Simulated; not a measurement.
**Notes on Cs$_{2}$NaYCl$_{6}$**

```
Cs Y Cl Na
1.0
     0.00000    5.39208    5.39208
     5.39208    0.00000    5.39208
     5.39208    5.39208    0.00000
Cs Y Cl Na
2 1 6 1
Direct
  0.25000 0.25000 0.25000
  0.75000 0.75000 0.75000
  0.00000 0.00000 0.00000
  0.75610 0.24390 0.24390
  0.24390 0.75610 0.24390
  0.24390 0.75610 0.75610
  0.75610 0.24390 0.75610
  0.24390 0.24390 0.75610
  0.75610 0.75610 0.24390
  0.50000 0.50000 0.50000
```

Single point with PBE, no spin polarisation. Cutoff 420 eV, PAW datasets, 4×4×4 Γ-centred k mesh, gaussian filling (width 0.0987 eV).

Stress: The pressure is 0.6 GPa (compression positive), so with the atoms held at these fractions the cell would first expand.
Band edges: Within 0.7 eV of the edges, the states project mainly on Cl p (98 %) below the gap and on Y d (79 %) above it.
Formation energy: -2.19 eV an atom against the elements' usual phases (free molecules for gases, crystals otherwise, with no correction for O₂ or N₂), so it is bound against them; other compounds may still compete. Relaxing would lower it.
Charges: Bader charges in e: Cs +0.88, Na +0.87, Y +2.10, Cl -0.79. In the mean Y gives up most and Cl takes most.
Electronic structure: The gap is 5.10 eV, direct at the points sampled.

Origin: a database entry at a rescaled volume.

The run behind this (10 atoms in its input) needed 77 s on one thread (processor not recorded). The program was a development build.
